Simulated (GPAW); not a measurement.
MoS3 in GPAW: the effect of functional

Crystal: MoS3, a slab with vacuum.

```xyz
8
Lattice="3.1845 0.0000 0.0000 -1.5923 2.7579 0.0000 0.0000 0.0000 48.7898" Properties=species:S:1:pos:R:3 pbc="T T T"
S     0.0000    1.8386    7.5000
S     1.5923    0.9193   19.6193
Mo    0.0000    1.8386   21.1695
S     1.5923    0.9193   22.7208
S     0.0000    1.8386   26.0690
Mo    1.5923    0.9193   27.6203
S     0.0000    1.8386   29.1705
S     1.5923    0.9193   41.2898
```

The cell isn't the ideal one: the (0 0 1) slab of MoS2, cut from the database cell, not relaxed.

Alike in all runs:

```yaml
Program: GPAW 26.7.0
Task: single point
Cutoff: 450 eV
Basis: pw
k_mesh: 10 × 10 × 1
Occupations: fermi-dirac, width 0.05 eV
Spin: no spin polarisation
```

Q: One run gave: largest force 0.13 eV/Å; work function 7.07 eV. Which functional did it use?
A. WC
B. BEEF-vdW
C. PBEsol
D. vdW-DF-cx
E. PBE

A: C.

| functional | potentials or basis | largest force (eV/Å) | work function (eV) |
| --- | --- | --- | --- |
| PBE | GPAW PAW data sets (gpaw-data 1.2.1) | 0.24 | 7.05 |
| PBEsol | PAW data sets generated in the run's folder for this functional | 0.13 | 7.07 |
| RPBE | the program's PAW data sets (release 1.2.1) made for this functional | 0.45 | 6.98 |
| r2SCAN | GPAW PAW data sets (gpaw-data 1.2.1) | 0.04 | 7.35 |
| vdW-DF-cx | GPAW PAW data sets (gpaw-data 1.2.1) | 0.26 | 7.10 |
| BEEF-vdW | GPAW PAW data sets (gpaw-data 1.2.1) | 0.44 | 7.32 |
| revPBE | the program's PAW data sets (release 1.2.1) made for this functional | 0.39 | 6.98 |
| WC | PAW data sets generated in the run's folder for this functional | 0.08 | 7.07 |

Caveats: the PAW data sets were made with another functional, which shifts forces and pressure a little (some runs).

Not every run made on this cell is shown here.

Run times: 8 timed runs behind this (inputs of 8 atoms) needed 4.3 to 16 min of wall time each (median 5.8 min), on one thread of Intel Xeon Platinum 8259CL (Skylake/Cascade Lake). Of these: RPBE single point, 4.3 min; PBE single point, 4.9 min; revPBE single point, 5.8 min; BEEF-vdW single point, 5.8 min; WC single point, 6.1 min; r2SCAN single point, 16 min. Each time covers all that its run computed. The hosts were shared with other jobs.
